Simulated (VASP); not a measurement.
# ZrGeTe (P4/nmm) in VASP: single point with PBE

Aim: the single point of ZrGeTe with PBE.

Everything below comes from runs of VASP 6.6.1. Logs are shortened: lines on timing, memory, paths and dates and some standing lists are left out, and cuts for length are marked.

### 1 The crystal as given

The structure is tetragonal, space group P4/nmm (No. 129). Conventional cell: a = 3.803 Å, b = 3.803 Å, c = 9.486 Å, α = 90.00°, β = 90.00°, γ = 90.00°. Around Zr (site symmetry 4mm) lie 4 Ge at 2.88 Å and 4 Te at 2.97 Å. Ge (site symmetry -4m2) is surrounded by 4 Ge at 2.69 Å and 4 Zr at 2.88 Å. Te (site symmetry 4mm) has 4 Zr at 2.97 Å as nearest neighbours.

The cell is a database's computed one.

### 2 Single point, PBE

File INCAR:

```
PREC = Accurate ; ENCUT = 520
EDIFF = 1E-6 ; ISMEAR = 0
SIGMA = 0.1 ; LREAL = F
LASPH = T ; NELM = 100
ALGO = Fast ; ISIF = 2
LWAVE = F ; LCHARG = F
GGA = PE ; NBANDS = 41
```

File KPOINTS:

```
Automatic mesh
0
Gamma
  10 10 4
```

File POSCAR:

```
ZrGeTe
1.0
    3.8030416938      0.0000000000      0.0000000000
    0.0000000000      3.8030416938      0.0000000000
    0.0000000000      0.0000000000      9.4860953334
Zr Ge Te
2 2 2
Direct
    0.5000000000      0.0000000000      0.2283909693
    0.0000000000      0.5000000000      0.7716090307
    0.0000000000      0.0000000000      0.0000000000
    0.5000000000      0.5000000000      0.0000000000
    0.5000000000      0.0000000000      0.6399277211
    0.0000000000      0.5000000000      0.3600722789
```

Potentials or basis: VASP PAW PBE potentials, release 64 (Zr_sv, Ge_d, Te).

Started as:

```
cat potpaw_PBE.64/Zr_sv/POTCAR potpaw_PBE.64/Ge_d/POTCAR potpaw_PBE.64/Te/POTCAR > POTCAR
mpirun -np 1 vasp_std > vasp.out
```

OUTCAR:

```text
PREC = Accurate
   ENCUT = 520
   EDIFF = 1E-6
   ISMEAR = 0
   LREAL = F
   LASPH = T
   NELM = 100
   ISIF = 2
   GGA = PE

 ion  position               nearest neighbor table
   1  0.500  0.000  0.228-   3 2.88   4 2.88   4 2.88   3 2.88   6 2.97   6 2.97   6 2.97   6 2.97

   2  0.000  0.500  0.772-   3 2.88   4 2.88   3 2.88   4 2.88   5 2.97   5 2.97   5 2.97   5 2.97

   3  0.000  0.000  0.000-   4 2.69   4 2.69   4 2.69   4 2.69   2 2.88   1 2.88   1 2.88   2 2.88

   4  0.500  0.500  0.000-   3 2.69   3 2.69   3 2.69   3 2.69   2 2.88   2 2.88   1 2.88   1 2.88

   5  0.500  0.000  0.640-   2 2.97   2 2.97   2 2.97   2 2.97
   6  0.000  0.500  0.360-   1 2.97   1 2.97   1 2.97   1 2.97

  LATTYP: Found a simple tetragonal cell.
 ALAT       =     3.8030416938
 C/A-ratio  =     2.4943442900

  Lattice vectors:

 A1 = (   3.8030416938,   0.0000000000,   0.0000000000)
 A2 = (   0.0000000000,   3.8030416938,   0.0000000000)
 A3 = (   0.0000000000,   0.0000000000,   9.4860953334)

Analysis of symmetry for initial positions (statically):
=====================================================================
 Subroutine PRICEL returns:
 Original cell was already a primitive cell.

 Routine SETGRP: Setting up the symmetry group for a
 simple tetragonal supercell.

 Subroutine GETGRP returns: Found 16 space group operations
 (whereof  8 operations were pure point group operations)
 out of a pool of 16 trial point group operations.

The static configuration has the point symmetry D_2d.
 The point group associated with its full space group is D_4h.

Analysis of symmetry for dynamics (positions and initial velocities):
=====================================================================
 Subroutine PRICEL returns:
 Original cell was already a primitive cell.

 Routine SETGRP: Setting up the symmetry group for a
 simple tetragonal supercell.

 Subroutine GETGRP returns: Found 16 space group operations
 (whereof  8 operations were pure point group operations)
 out of a pool of 16 trial point group operations.

The dynamic configuration has the point symmetry D_2d.
 The point group associated with its full space group is D_4h.

 Subroutine INISYM returns: Found 16 space group operations
 (whereof  8 operations are pure point group operations),
 and found     1 'primitive' translations

----------------------------------------------------------------------------------------

                                     Primitive cell

  volume of cell :     137.1986

  direct lattice vectors                    reciprocal lattice vectors
     3.803041694  0.000000000  0.000000000     0.262947420  0.000000000  0.000000000
     0.000000000  3.803041694  0.000000000     0.000000000  0.262947420  0.000000000
     0.000000000  0.000000000  9.486095333     0.000000000  0.000000000  0.105417452

  length of vectors
     3.803041694  3.803041694  9.486095333     0.262947420  0.262947420  0.105417452

  position of ions in fractional coordinates (direct lattice)
     0.500000000  0.000000000  0.228390969
     0.000000000  0.500000000  0.771609031
     0.000000000  0.000000000  0.000000000
     0.500000000  0.500000000  0.000000000
     0.500000000  0.000000000  0.639927721
     0.000000000  0.500000000  0.360072279

  ion indices of the primitive-cell ions
   primitive index   ion index
                 1           1
                 2           2
                 3           3
                 4           4
                 5           5
                 6           6

----------------------------------------------------------------------------------------

 KPOINTS: Automatic mesh

Automatic generation of k-mesh.
 Grid dimensions read from file:
 generate k-points for:   10   10    4

 Generating k-lattice:

  Cartesian coordinates                     Fractional coordinates (reciprocal lattice)
     0.026294742  0.000000000  0.000000000     0.100000000  0.000000000  0.000000000
     0.000000000  0.026294742  0.000000000     0.000000000  0.100000000  0.000000000
     0.000000000  0.000000000  0.026354363     0.000000000  0.000000000  0.250000000

  Length of vectors
     0.026294742  0.026294742  0.026354363

  Shift w.r.t. Gamma in fractional coordinates (k-lattice)
     0.000000000  0.000000000  0.000000000

 Subroutine IBZKPT returns following result:
 ===========================================

 Found     63 irreducible k-points:

 Following reciprocal coordinates:
            Coordinates               Weight
  0.000000  0.000000  0.000000      1.000000
  0.100000  0.000000  0.000000      4.000000
  0.200000  0.000000  0.000000      4.000000
  0.300000  0.000000  0.000000      4.000000
  0.400000  0.000000  0.000000      4.000000
  0.500000  0.000000  0.000000      2.000000
[... 16 lines left out ...]
  0.100000  0.000000  0.250000      8.000000
  0.200000  0.000000  0.250000      8.000000
 [... further k-points ...]
   k-points           NKPTS =     63   k-points in BZ     NKDIM =     63   number of bands    NBANDS=     41
   number of dos      NEDOS =    301   number of ions     NIONS =      6
   total plane-waves  NPLWV =  56448
   dimension x,y,z NGX =    28 NGY =   28 NGZ =   72
   dimension x,y,z NGXF=    56 NGYF=   56 NGZF=  144
   ions per type =               2   2   2
   NGX,Y,Z   is equivalent  to a cutoff of  12.24, 12.24, 12.62 a.u.
   NGXF,Y,Z  is equivalent  to a cutoff of  24.48, 24.48, 25.24 a.u.
 SYSTEM =  unknown system
   PREC   = accura    normal or accurate (medium, high low for compatibility)
   ISTART =      0    job   : 0-new  1-cont  2-samecut
   ICHARG =      2    charge: 1-file 2-atom 10-const
   ISPIN  =      1    spin polarized calculation?
   LNONCOLLINEAR =      F non collinear calculations
   LSORBIT =      F    spin-orbit coupling
   LASPH  =      T    aspherical Exc in radial PAW
   ENCUT  =  520.0 eV  38.22 Ry    6.18 a.u.   7.07  7.07 17.64*2*pi/ulx,y,z
   NELM   =    100;   NELMIN=  2; NELMDL= -5     # of ELM steps
   EDIFF  = 0.1E-05   stopping-criterion for ELM
   LREAL  =      F    real-space projection
   EDIFFG = 0.1E-04   stopping-criterion for IOM
   NSW    =      0    number of steps for IOM
   IBRION =     -1    ionic relax: 0-MD 1-quasi-New 2-CG
   NFREE  =      0    steps in history (QN), initial steepest desc. (CG)
   ISIF   =      2    stress and relaxation
   ISYM   =      2    0-nonsym 1-usesym 2-fastsym
   POTIM  = 0.5000    time-step for ionic-motion
   TEBEG  =    0.0;   TEEND  =   0.0 temperature during run
   PSTRESS=    0.0 pullay stress
   NELECT =      64.0000    total number of electrons
   NUPDOWN=      -1.0000    fix difference up-down
   EMIN   =  10.00;   EMAX   =-10.00  energy-range for DOS
   EFERMI =   0.00;   METHOD = LEGACY
   ISMEAR =     0;   SIGMA  =   0.10  broadening in eV -4-tet -1-fermi 0-gaus
   EFERMI_NEDOS =   21; number of points for ismear=-14 and -15
   IALGO  =     68    algorithm
   IMIX   =      4    mixing-type and parameters
     AMIX     =   0.40;   BMIX     =  1.00
     AMIX_MAG =   1.60;   BMIX_MAG =  1.00
  volume/ion in A,a.u.               =      22.87       154.31
  Fermi-wavevector in a.u.,A,eV,Ry     =   1.269653  2.399296 21.932836  1.612018
  Thomas-Fermi vector in A             =   2.402682
   LORBIT       =      0    0 simple, 1 ext, 2 COOP (PROOUT), +10 PAW based schemes
   GGA     = PE    functional components
   LHFCALC =     F    Hartree Fock is set to
   AEXX    =    0.0000 exact exchange contribution
   IVDW    =     0    specifies the selected vdW correction
   LEPSILON=     F    determine dielectric tensor
   LRPA    =     F    only Hartree local field effects (RPA)
 non-spin polarized calculation
 RMM-DIIS sequential band-by-band and
 Gauss-broadening in eV      SIGMA  =   0.10
  energy-cutoff  :      520.00
  volume of cell :      137.20
 maximum number of plane-waves:      3724
   NGX = 15   NGY = 15   NGZ = 35

 number of electron      63.9999972 magnetization

 Free energy of the ion-electron system (eV)
  ---------------------------------------------------
  ext. energy  EPLUGINS =         0.00000000
  ---------------------------------------------------
  free energy    TOTEN  =       -37.13061400 eV

  energy without entropy =      -37.12767719  energy(sigma->0) =      -37.12914559

 E-fermi :   8.2875     XC(G=0): -10.7464

 val. band max:        8.2369590449   @ k =   0.2000   0.1000   0.5000
 cond. band min:       8.3333102333   @ k =   0.5000   0.0000   0.0000
 fundamental gap:      0.0963511883
 Fermi energy:         8.2874817301

 k-point     1 :       0.0000    0.0000    0.0000
  band No.  band energies     occupation
      1     -41.0941      2.00000
      2     -41.0938      2.00000
      3     -19.1756      2.00000
      4     -19.1655      2.00000
      5     -19.0943      2.00000
      6     -19.0943      2.00000
[... 33 lines left out ...]
     40      12.3058      0.00000
     41      12.9979      0.00000

 k-point     2 :       0.1000    0.0000    0.0000
  band No.  band energies     occupation
      1     -41.0935      2.00000
      2     -41.0933      2.00000
      3     -19.1741      2.00000
      4     -19.1645      2.00000
      5     -19.1056      2.00000
      6     -19.1036      2.00000
[... 33 lines left out ...]
     40      11.8508      0.00000
     41      12.2690      0.00000

 k-point     3 :       0.2000    0.0000    0.0000
  band No.  band energies     occupation
      1     -41.0921      2.00000
      2     -41.0919      2.00000
      3     -19.1701      2.00000
      4     -19.1623      2.00000
      5     -19.1348      2.00000
      6     -19.1328      2.00000
[... 875 lines left out ...]
      2     -41.0933      2.00000
      3     -19.1734      2.00000
      4     -19.1653      2.00000
      5     -19.1056      2.00000
      6     -19.1036      2.00000
[... 33 lines left out ...]
     40      11.9157      0.00000
     41      12.7173      0.00000

 k-point    24 :       0.2000    0.0000    0.2500
  band No.  band energies     occupation
      1     -41.0921      2.00000
      2     -41.0919      2.00000
      3     -19.1695      2.00000
      4     -19.1630      2.00000
      5     -19.1349      2.00000
      6     -19.1327      2.00000
[... 33 lines left out ...]
     40      11.3540      0.00000
     41      12.1912      0.00000

 [... further k-points ...]

------------------------ aborting loop because EDIFF is reached ----------------------------------------

  FORCE on cell =-STRESS in cart. coord.  units (eV):
  Direction    XX          YY          ZZ          XY          YZ          ZX
  --------------------------------------------------------------------------------------
  -------------------------------------------------------------------------------------
  Total        0.0015805      0.0015805     -0.0479695      0.0000000     -0.0000000      0.0000000
  in kB        0.0184573      0.0184573     -0.5601778      0.0000000     -0.0000000      0.0000000
  external PRESSURE =      -0.1744211 kB  Pullay stress =       0.0000000 kB

 VOLUME and BASIS-vectors are now :
 -----------------------------------------------------------------------------
  energy-cutoff  :      520.00
  volume of cell :      137.20
      direct lattice vectors                 reciprocal lattice vectors
     3.803041694  0.000000000  0.000000000     0.262947420  0.000000000  0.000000000
     0.000000000  3.803041694  0.000000000     0.000000000  0.262947420  0.000000000
     0.000000000  0.000000000  9.486095333     0.000000000  0.000000000  0.105417452

 POSITION                                       TOTAL-FORCE (eV/Angst)
 -----------------------------------------------------------------------------------
      1.90152      0.00000      2.16654        -0.000000     -0.000000     -0.016638
      0.00000      1.90152      7.31956         0.000000     -0.000000      0.016638
      0.00000      0.00000      0.00000        -0.000000      0.000000      0.000000
      1.90152      1.90152      0.00000        -0.000000     -0.000000      0.000000
      1.90152      0.00000      6.07042        -0.000000     -0.000000     -0.010116
      0.00000      1.90152      3.41568        -0.000000     -0.000000      0.010116
 -----------------------------------------------------------------------------------
    total drift:                                0.000000      0.000000     -0.000000

  FREE ENERGIE OF THE ION-ELECTRON SYSTEM (eV)
  ---------------------------------------------------
  free  energy   TOTEN  =       -37.1306139962 eV

  energy  without entropy=      -37.1276771906  energy(sigma->0) =      -37.12914559
```

Wall time 30 min (1 thread of Intel Xeon Platinum 8488C (Sapphire Rapids), shared host); peak memory 0.45 GiB.

What came out:

```yaml
Free_energy: -37.1306 eV
Pressure: 0.0 GPa
Largest_force: 0.017 eV/Å
Band_gap_on_the_k_mesh: none (metal or under the smearing width)
```

Forces in eV/Å, atoms in the order of the input:
```
Zr   0.000  0.000 -0.017
Zr   0.000  0.000  0.017
Ge   0.000  0.000  0.000
Ge   0.000  0.000  0.000
Te   0.000  0.000 -0.010
Te   0.000  0.000  0.010
```

Levels at points of the mesh, in eV from the Fermi level:
```
           k point  band 29  band 30  band 31  band 32  band 33  band 34  band 35  band 36
(0.00, 0.00, 0.00)    -1.71    -1.19    -1.19    -0.89     0.12     1.06     1.45     1.50
(0.50, 0.00, 0.00)    -1.82    -1.82    -0.31    -0.31     0.05     0.05     2.39     2.39
(0.50, 0.50, 0.00)    -2.81    -2.81    -1.78    -1.78     2.07     2.07     2.72     2.72
(0.00, 0.00, 0.50)    -2.00    -1.88    -0.93    -0.93     0.22     1.12     1.46     1.49
(0.50, 0.00, 0.50)    -1.01    -1.01    -0.23    -0.23     0.11     0.11     2.29     2.29
(0.50, 0.50, 0.50)    -2.48    -2.48    -1.78    -1.78     1.04     1.04     2.72     2.72
```

The run has no spin-orbit coupling, so splittings on Te are missing.
